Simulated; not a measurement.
Runs of the program on InP. Symmetry: P6_3mc, No. 186, hexagonal system. Conventional cell: a = 4.168 Å, b = 4.168 Å, c = 6.840 Å, α = 90.00°, β = 90.00°, γ = 120.00°. In (site symmetry 3m) has 4 P at 2.55 to 2.56 Å as nearest neighbours. P (site symmetry 3m) is surrounded by 4 In at 2.55 to 2.56 Å. Measurements of this composition are mostly on another form, of space group No. 216.

```tsv
cell	gap on the mesh (eV)	pressure (GPa)
relaxed	(a)	0.0
relaxed to 10 GPa	(b)	10.0
relaxed to 20 GPa	1.57	20.0
relaxed to 30 GPa	1.48	30.0
relaxed to 5 GPa	0.98	5.0
```

Alike in all rows: task relaxation of cell and atoms; level PBEsol; potentials or basis all-electron LAPW, scalar-relativistic; no spin polarisation; k mesh 7 × 7 × 4; smearing fermi-dirac 0.05 eV; basis error allowed 0.002 eV/atom.

Q: Estimate the missing entries.

A: (a) 0.63; (b) 1.25.

Caveats: spin-orbit coupling is left out, which moves the levels of the heavy elements; an odd mesh through Γ misses points on the zone boundary, where band edges often lie.

A k mesh can miss the band edges, and the runs leave out spin-orbit coupling on In.

Timing: 5 timed runs behind this (PBEsol cell relaxation; inputs of 4 atoms) needed 71 s to 2.3 min of wall time each (median 1.7 min), on 2 threads of Intel Xeon at 2.5 GHz (Skylake/Cascade Lake). The hosts were shared with other jobs. The program was a development build.
